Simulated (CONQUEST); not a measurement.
# TiPt (Pm-3m) in CONQUEST: single point with OLYP

Aim: the single point of TiPt with OLYP.

Everything below comes from runs of CONQUEST 1.3. Logs are shortened: lines on timing, memory, paths and dates and some standing lists are left out, and cuts for length are marked.

### Step 1. The crystal as given

The structure is cubic, space group Pm-3m (No. 221). The conventional cell has a = 3.192 Å, b = 3.192 Å, c = 3.192 Å, α = 90.00°, β = 90.00°, γ = 90.00°. Pt (site symmetry m-3m) has 8 Ti at 2.76 Å as nearest neighbours. Ti (site symmetry m-3m) is surrounded by 8 Pt at 2.76 Å.

### Step 2. Single point, OLYP

File Conquest_input:

```
IO.Title TiPt
IO.Coordinates coords.dat
IO.FractionalAtomicCoords F
IO.Iprint 2
IO.Iprint_init 1
General.NumberOfSpecies 2
General.PseudopotentialType hamann
General.FunctionalType -110131
General.DifferentFunctional T
AtomMove.TypeOfRun static
AtomMove.FullStress T
Grid.GridCutoff 100
DM.SolutionMethod diagon
Diag.MPMesh T
Diag.GammaCentred T
Diag.MPMeshX 8
Diag.MPMeshY 8
Diag.MPMeshZ 8
Diag.kT 0.01469973
minE.SCTolerance 1e-6
SC.MaxIters 100
IO.AtomChargeOutput T
SC.KerkerPreCondition T
General.PartitionMethod Hilbert
IO.DumpChargeDensity T
%block ChemicalSpeciesLabel
1 195.080 Pt
2 47.880 Ti
%endblock
```

File coords.dat:

```
    6.0320057898     0.0000000000     0.0000000000
    0.0000000000     6.0320057898     0.0000000000
    0.0000000000     0.0000000000     6.0320057898
2
  0.0000000000   0.0000000000   0.0000000000 1 T T T
  3.0160028949   3.0160028949   3.0160028949 2 T T T
```

Potentials or basis: PseudoDojo NC PBE, DZP, grid cutoff 100 Ha.

Run with:

```bash
Conquest
```

The program printed:

```text
Simulation cell dimensions:     6.0320 a0 x     6.0320 a0 x     6.0320 a0

      Atomic coordinates (a0)
         Atom         X         Y         Z  Species
            1    0.0000    0.0000    0.0000        1
            2    3.0160    3.0160    3.0160        2

         Monkhorst-Pack mesh:   8 x   8 x   8 gamma-centred
        This calculation includes non-local pseudopotentials,
         with a maximum core radius of      8.22691935

    Job title: TiPt
    Job to be run: static calculation

[... 5 lines left out ...]
      Using Fermi-Dirac smearing

    Integration grid size:     32 x   32 x   32

    Integration grid spacing:  0.189 a0 x 0.189 a0 x 0.189 a0

    Number of species:  2
    --------------------------------------------------------
    |   #  mass (au)  Charge (e)  SF Rad (a0)  NSF  Label  |
    --------------------------------------------------------
    |   1    195.080      18.000        7.540   19  Pt     |
    |   2     47.880      12.000        8.483   19  Ti     |
    --------------------------------------------------------
          SCF tolerance:                 0.00000100
          SCF iterations:               100

    LibXC version:  6. 2. 2
    Using the GGA functional Handy & Cohen OPTX 01
    Using the GGA functional Lee, Yang & Parr

           radial cut-off to be used is taken to be max PAO cut-off radius for this species:    7.292804

           greatest ang. mom. for making density from PAOs:  2

           radial cut-off to be used is taken to be max PAO cut-off radius for this species:    8.226919

           greatest ang. mom. for making density from PAOs:  2
    Minimum blocs/proc is      512. Maximum blocs/proc is      512
    set_atom_dens: In set_atomic_density, electrons :      30.000000000000
 matrix_size & matrix_size_padH =           38          38

    Screened ion int: energy:    -146.744005922878 Ha

    new_SC_potl: Starting.  Tolerance:  0.10000E-05

    PulayMixSC: Starting Pulay mixing, A_up =  0.500 A_dn =  0.500
    PulayMixSC: Spin non-polarised calculation.
    PulayMixSC: with Kerker preconditioning, q0 =  0.100
          Harris-Foulkes Energy            :      -190.412485502360795 Ha
          GroundState Energy (E-(1/2)TS)   :      -190.437244505408671 Ha
          Free Energy (E-TS)               :      -190.462003508456576 Ha
          DFT Total Energy                 :      -190.296115183904362 Ha
          Total number of electrons        :        29.999999999999279
    PulayMixSC: Pulay iteration     1 residual:              0.48343E-02
          Harris-Foulkes Energy            :      -190.439261644525942 Ha
          GroundState Energy (E-(1/2)TS)   :      -190.456115638616410 Ha
          Free Energy (E-TS)               :      -190.472969632706878 Ha
          DFT Total Energy                 :      -190.249637942972981 Ha
          Total number of electrons        :        30.000021370025287
    PulayMixSC: Pulay iteration     2 residual:              0.50398E-02
          Harris-Foulkes Energy            :      -190.391774729336390 Ha
          GroundState Energy (E-(1/2)TS)   :      -190.414904030613087 Ha
          Free Energy (E-TS)               :      -190.438033331889756 Ha
          DFT Total Energy                 :      -190.390541369212514 Ha
          Total number of electrons        :        30.000024502145358
    PulayMixSC: Pulay iteration     3 residual:              0.73947E-03
          Harris-Foulkes Energy            :      -190.391906481991839 Ha
          GroundState Energy (E-(1/2)TS)   :      -190.414876989268038 Ha
          Free Energy (E-TS)               :      -190.437847496544265 Ha
          DFT Total Energy                 :      -190.391750081735324 Ha
          Total number of electrons        :        30.000033693828918
    PulayMixSC: Pulay iteration     4 residual:              0.31209E-03
          Harris-Foulkes Energy            :      -190.392268643082559 Ha
          GroundState Energy (E-(1/2)TS)   :      -190.415048026377718 Ha
          Free Energy (E-TS)               :      -190.437827409672849 Ha
          DFT Total Energy                 :      -190.392259124904456 Ha
          Total number of electrons        :        30.000039119948305
    PulayMixSC: Pulay iteration     5 residual:              0.35848E-04
          Harris-Foulkes Energy            :      -190.392134961417298 Ha
          GroundState Energy (E-(1/2)TS)   :      -190.414980736076558 Ha
          Free Energy (E-TS)               :      -190.437826510735817 Ha
          DFT Total Energy                 :      -190.392131200536596 Ha
          Total number of electrons        :        30.000039753004547
    PulayMixSC: Pulay iteration     6 residual:              0.24061E-04
          Harris-Foulkes Energy            :      -190.392209267330884 Ha
          GroundState Energy (E-(1/2)TS)   :      -190.415017950451499 Ha
          Free Energy (E-TS)               :      -190.437826633572143 Ha
          DFT Total Energy                 :      -190.392208493857026 Ha
          Total number of electrons        :        30.000039600492055
    PulayMixSC: Pulay iteration     7 residual:              0.10271E-04
          Harris-Foulkes Energy            :      -190.392185708505224 Ha
          GroundState Energy (E-(1/2)TS)   :      -190.415006108000341 Ha
          Free Energy (E-TS)               :      -190.437826507495430 Ha
          DFT Total Energy                 :      -190.392185708534527 Ha
          Total number of electrons        :        30.000040696731830
    PulayMixSC: Pulay iteration     8 residual:              0.23726E-06
    PulayMixSC: Reached SCF tolerance of  0.23726E-06 after      8 iterations
      | Number of electrons      =        30.000041
      |* band energy as 2Tr[K.H] =       -39.132072359519491 Ha
      |  screened ion-ion energy =      -146.744005922878046 Ha
      |  Ha correction           =         1.184210152650134 Ha
      |  XC correction           =        -5.700317565322332 Ha
      | GS Energy as E-(1/2)TS   =      -190.415006108000341 Ha
      | Free Energy as E-TS      =      -190.437826507495430 Ha
      |* Harris-Foulkes energy   =      -190.392185708505224 Ha
      |* DFT total energy        =      -190.392185708534527 Ha
      |  estimated accuracy      =         0.000000000029303 Ha

    force: Forces on atoms (Ha/a0)
    force:  Atom   X              Y              Z
    force:     1  -0.0000000000   0.0000000000   0.0000000000
    force:     2  -0.0000000000   0.0000000000  -0.0000000000

    force: Maximum force :        0.00000000(Ha/a0) on atom         2 in z direction
    force: Force Residual:        0.00000000 Ha/a0
    force: Total stress:         -0.21025865     0.00000000     0.00000000 GPa
                             0.00000000    -0.21025865     0.00000000
                             0.00000000     0.00000000    -0.21025865
    force: Average pressure:      0.21025865 GPa

    force: Finished force
    get_E_and_F: Change in energy during last step of electronic optimisation:  0.23559E-04

    BIBLIOGRAPHY: Please consider citing the following references in the conquest.bib file

    CONQUEST:         Bowler2002pt, Miyazaki2004, Nakata2020
    Basis:            Bowler2019
    DM:               Bowler:2006xr
    Pseudopotentials: Hamann2013, Bowler2019
    XC references from LibXC:
      C. Lee, W. Yang, and R. G. Parr.,  Phys. Rev. B 37, 785 (1988)

    Warnings written to file Conquest_warnings; please check
```

Wall time 58 s (1 thread of AMD EPYC 9R45 (Zen 5), shared host); peak memory 0.53 GiB.

These settings aren't checked as converged (typed here: SC.KerkerPreCondition = T; General.PartitionMethod = Hilbert): the numbers below hold their error.

What came out:

- Free energy: -5182.0773 eV
- Pressure: 0.2 GPa
- Band gap on the k mesh: none (metal or under the smearing width)
- Mulliken charges: Pt -0.51; Ti +0.51 e

Caveat: the potentials were made for another functional, which shifts forces and pressure; Mulliken charges move with the basis; the basis of atomic orbitals isn't converged, which shifts pressures, moduli and gaps.
